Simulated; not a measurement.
Relax this structure to zero stress and force, keeping its symmetry:

```xyz
6
Lattice="4.3719 0.0000 0.0000 0.0000 4.3719 0.0000 0.0000 0.0000 7.9746" Properties=species:S:1:pos:R:3 pbc="T T T"
K     2.1859    0.0000    5.2063
K     0.0000    2.1859    2.7683
Mn    2.1859    2.1859    0.0000
Mn    0.0000    0.0000    0.0000
As    2.1859    0.0000    1.3615
As    0.0000    2.1859    6.6131
```

Method: DFT PBE, scalar-relativistic, plane waves, PAW.

Plane waves to 420 eV, a k mesh through Γ of 8×8×6 on the computed 6-atom cell and Gaussian smearing (0.10 eV); collinear spin from starting moments 0 0 4.05 4.05 0 0 μB.

**Question.** What does it relax to?

**Answer.** The volume increases by 1.91 Å³/atom to 27.31 Å³/atom, and the energy falls by 45.2 meV/atom. The cell ends with a moment of 4.11 μB (only this magnetic start was tried). Final structure:
```xyz
6
Lattice="3.8965 0.0000 0.0000 0.0000 3.8965 0.0000 0.0000 0.0000 10.7933" Properties=species:S:1:pos:R:3 pbc="T T T"
K     1.9482    0.0000    7.5256
K     0.0000    1.9482    3.2677
Mn    1.9482    1.9482    0.0000
Mn    0.0000    0.0000    0.0000
As    1.9482    0.0000    1.4210
As    0.0000    1.9482    9.3723
```

The state reached may not be the lowest one. The program reads another magnetic order as possibly lower. Only parallel moments were tried here.

A run of the PBE cell relaxation behind this (6 atoms in its input) took 24 min on 2 threads of Arm Neoverse V1, with a peak memory of 1 GiB. Launch command: `dft run input.yaml --threads 2 --pin off --max-ram 5120MiB --backend cpu --events-out ev --progress --plain --runs-dir out`. The host was shared, so the time is rough. The program was a development build.
